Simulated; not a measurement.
Input and command of a calculation (plane waves; scalar-relativistic PAW potentials unless the input names others):

```yaml
crystal:
  lattice:
    - [4.31288562, 0.25548, -0.25548]
    - [0.25548, 4.31288562, 0.25548]
    - [-0.25548, 0.25548, 4.31288562]
  atoms:
    - { symbol: Cs, position: [0.5040677567, 0.4959322433, 0.5040677567] }
    - { symbol: Au, position: [-0.0040677567, 0.0040677567, -0.0040677567] }
basis:
  ecutwfc: "250 eV"
kpoints:
  mp_grid: { grid: [6, 6, 6] }
hamiltonian:
  xc: pbe
scf:
  occupations: { method: gaussian, width: 0.02 }
  eigensolver: { kind: davidson }
output:
  forces: true
  eigenvalues: true
  stress: true
```

```bash
dft run input.yaml --threads 1 --pin off --max-ram 1331MiB --backend cpu --events-out ev --progress --plain --runs-dir out
```

Abridged log:
```
Warning: basis.ecutwfc = 250 eV is below the records' recommended 420 eV, and the density's cutoff is lower with it unless basis.ecutrho_ratio is high enough to keep the records' density cutoff: compare with a run at a higher cutoff
Pseudopotentials: kind: paw
Pseudopotential: Cs, paw, valence charge 9, recommended cutoff 420 eV (normal)
Pseudopotential: Au, paw, valence charge 19, recommended cutoff 420 eV (normal)
Functional definition: PBE
Crystal: 2 atoms, lattice volume = 79.346 Å³
Basis set: ecut = 250 eV, 719 PW (Γ), exchange–correlation on 48×48×48 points (8 copies of the dense FFT grid, shifted against one another)
Bands: 18, of which v1, the nominal top of the filled ones, is band 14 counted from 1 (13 counted from 0)
Symmetry: 6 space group operations
Space group: R3m (ITA 160), of the structure as read, at distance tolerance 4.3e-5 Å
k-points: 32 of 216 (time reversal used)
Initial density: superposition of atomic densities (neutral atoms: chi_scale 0, normalization atom), corrected by the library's trained network
Initial wavefunctions: pseudopotential atomic-orbital guess
Functional: x = pbe(κ = 0.804, μ = 0.21951497), c = pbe(β = 0.06672455)
SCF iter   1: F=—  HF=-18819.323457 eV  |F-HF|=—  |Δ(HF+E_count)|=         —  Δρ=1.70e-2  dr2=9.47e-2  ethr=1.77e-3  ⟨swp⟩=9.9  Hψ=2578  notcnv=0
SCF iter   2: F=—  HF=-18819.300229 eV  |F-HF|=—  |Δ(HF+E_count)|=   2.32e-2  Δρ=6.75e-3  dr2=1.14e-2  ethr=3.38e-4  ⟨swp⟩=3.2  Hψ=1495  notcnv=0  defer=7
SCF iter   3: F=—  HF=-18819.301634 eV  |F-HF|=—  |Δ(HF+E_count)|=   1.40e-3  Δρ=2.67e-3  dr2=2.09e-3  ethr=4.06e-5  ⟨swp⟩=3.5  Hψ=1250  notcnv=0  defer=13
SCF iter   4: F=—  HF=-18819.302123 eV  |F-HF|=—  |Δ(HF+E_count)|=   4.89e-4  Δρ=1.57e-4  dr2=2.60e-5  ethr=1.01e-7  ⟨swp⟩=3.0  Hψ=2427  notcnv=0
automatic band count: iteration 4 solves 17 bands in place of 18: the levels show a gap, and the empty bands left out lie too high to hold charge; the band table lists the bands solved (type scf.n_extra_bands for more)
SCF iter   5: F=—  HF=-18819.302160 eV  |F-HF|=—  |Δ(HF+E_count)|=   3.69e-5  Δρ=2.04e-5  dr2=2.97e-7  ethr=9.30e-8  ⟨swp⟩=3.0  Hψ=1184  notcnv=0
SCF iter   6: F=-18819.302160 eV  HF=-18819.302160 eV  |F-HF|=2.37e-8  |Δ(HF+E_count)|=   3.91e-7  Δρ=4.63e-6  dr2=1.94e-8  ethr=1.06e-9  ⟨swp⟩=3.5  Hψ=1293  notcnv=0
SCF 1 converged in 6 iterations: F = -18819.302160 eV  dr2 = 1.94e-8
  Residual-converged pass: ⟨swp⟩=3.3  Hψ=1336  notcnv=0  max |occ|·‖R‖ = 6.6e-6 eV (tolerance 6.7e-6 eV) dr2=1.93e-8  dr2_onsite=2.54e-10  max |Δocc| = 2.2e-235
SCF converged after 6 iterations
Free energy (F): -18819.302160 eV
Harris-Foulkes:  -18819.302160 eV  (|F-HF|=2.37e-8)
Internal energy: -18819.302160 eV  (E = F + TS)
E sigma→0 (E₀):  -18819.302160 eV
Fermi energy:    7.425110 eV
--- Forces (eV/Å), atoms counted from 1 ---
  atom   1  Cs    -0.08024919     0.08024919    -0.08024919
  atom   2  Au     0.08025972    -0.08025972     0.08025972
--- Stress (GPa, compression-positive) ---
        1.762897      -1.765219       1.765219
       -1.765219       1.762897      -1.765219
        1.765219      -1.765219       1.762897
  P = ⅓ Tr σ = 1.7629 GPa (17.629 kbar)
```

Apart from outputs and empty bands, the input differs from a reference run on usual settings in scf.eigensolver.kind: not typed → "davidson"; basis.ecutwfc: 420 → "250 eV". The reference, at the same geometry (not necessarily relaxed), gave pressure 1.58 GPa, largest force 0.146 eV/Å, gap on the mesh 0.93 eV. This run converged in 6 SCF iterations (reference: 6) with an energy at zero smearing 644 meV/atom above the reference's, pressure 1.76 GPa, largest force 0.139 eV/Å, gap on the mesh 0.92 eV. Its cutoff is looser than usual, and the result moved.

Of two timed runs behind this (inputs of 2 atoms), the shorter needed 6 s of wall time and the longer 7.4 s, on one thread (processor not recorded). For example: PBE single point, 7.4 s. The program was a development build.
